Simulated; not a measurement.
SrHI:

```
I Sr H
1.0
     4.37100    0.00000    0.00000
     0.00000    4.37100    0.00000
     0.00000    0.00000    8.45000
I Sr H
2 2 2
Direct
  0.50000 0.00000 0.30000
  0.00000 0.50000 0.70000
  0.50000 0.00000 0.80000
  0.00000 0.50000 0.20000
  0.50000 0.50000 0.00000
  0.00000 0.00000 0.00000
```

Base run:

| Quantity | Value |
| --- | --- |
| Program | unnamed code |
| Functional | LDA |
| Potentials or basis | built-in PAW |
| Cutoff | 420 eV |
| Density cutoff | 1680 eV |
| k mesh | 6 × 6 × 4 |
| Occupations | fixed |
| Spin | no spin polarisation |

Its results: band gap on the k mesh 2.05 eV, direct; pressure -1.9 GPa; largest force 1.659 eV/Å.

Question: The run is repeated on the same cell with these changes: functional from LDA to r2SCAN; cutoff from 420 eV to 500 eV; density cutoff from 1680 eV to 2000 eV; level from lda to r2scan. What comes out?

Answer: Band gap on the k mesh 2.64 eV, direct; pressure 1.1 GPa; largest force 1.839 eV/Å.

Caveats: spin-orbit coupling is left out, which moves the levels of the heavy elements; the PAW data sets come from PBE, with cores solved anew for the run's functional, which leaves a small shift of forces and pressure; forces of over 1 eV/Å show positions far from the minimum, so gaps and moduli don't describe the material at rest.

Not every run made on this cell is shown here.

Wall times with 6 atoms in the input: LDA band structure, 3.8 s; r2SCAN band structure, 7.6 s. They ran on 2 threads of AMD EPYC 7R13 (Zen 3). Launch command: `dft run input.yaml --threads 2 --pin off --max-ram 18432MiB --backend cpu --events-out ev --progress --plain --runs-dir out`. Each time covers all that its run computed. The hosts were shared with other jobs. The program was a development build.
